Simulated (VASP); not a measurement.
Crystal: InTe.

```
Te In
1.0
     0.00000    3.08000    3.08000
     3.08000    0.00000    3.08000
     3.08000    3.08000    0.00000
Te In
1 1
Direct
  0.50000 0.50000 0.50000
  0.00000 0.00000 0.00000
```

| Property | Result |
| --- | --- |
| Program | VASP 6.6.1 |
| Task | relaxation of cell and atoms |
| Functional | revPBE |
| Dispersion | D3 |
| Potentials or basis | VASP PAW PBE potentials, release 64 (Te, In_d) |
| Cutoff | 600 eV |
| k mesh | 8 × 8 × 8 |
| Occupations | fermi-dirac, width 0.05 eV |
| Spin | no spin polarisation |

At the start: pressure 2.4 GPa; volume 29.22 Å³/atom.

**Question.** Where does the relaxation end?

**Answer.** Over 4 steps the energy falls by 11.1 meV/atom and the volume is 30.74 Å³/atom (+5.2 %); space group Fm-3m (No. 225, to 0.05 Å).

Step by step:
| step | energy change (eV) | largest force (eV/Å) | pressure (GPa) | volume (Å³) |
| --- | --- | --- | --- | --- |
| 1 | 0.0000 | 0.0000 | 2.44 | 58.44 |
| 2 | -0.0211 | 0.0000 | -0.39 | 62.27 |
| 3 | -0.0222 | 0.0000 | -0.07 | 61.57 |
| 4 | -0.0222 | 0.0000 | 0.05 | 61.48 |

Final structure:
```
Te In
1.0
     0.00000    3.13257    3.13257
     3.13257    0.00000    3.13257
     3.13257    3.13257    0.00000
Te In
1 1
Direct
  0.50000 0.50000 0.50000
  0.00000 0.00000 0.00000
```

Caveat: the PAW data sets were made with another functional, which shifts forces and pressure a little; pairwise dispersion overbinds metals, which lowers pressure and volume.

The revPBE+D3 cell relaxation behind this (2 atoms in its input) needed 69 s of wall time on one MPI rank of AMD EPYC 9R45 (Zen 5). Command: `mpirun -np 1 vasp_std > vasp.out`. The host was shared with other jobs, which can slow a run.
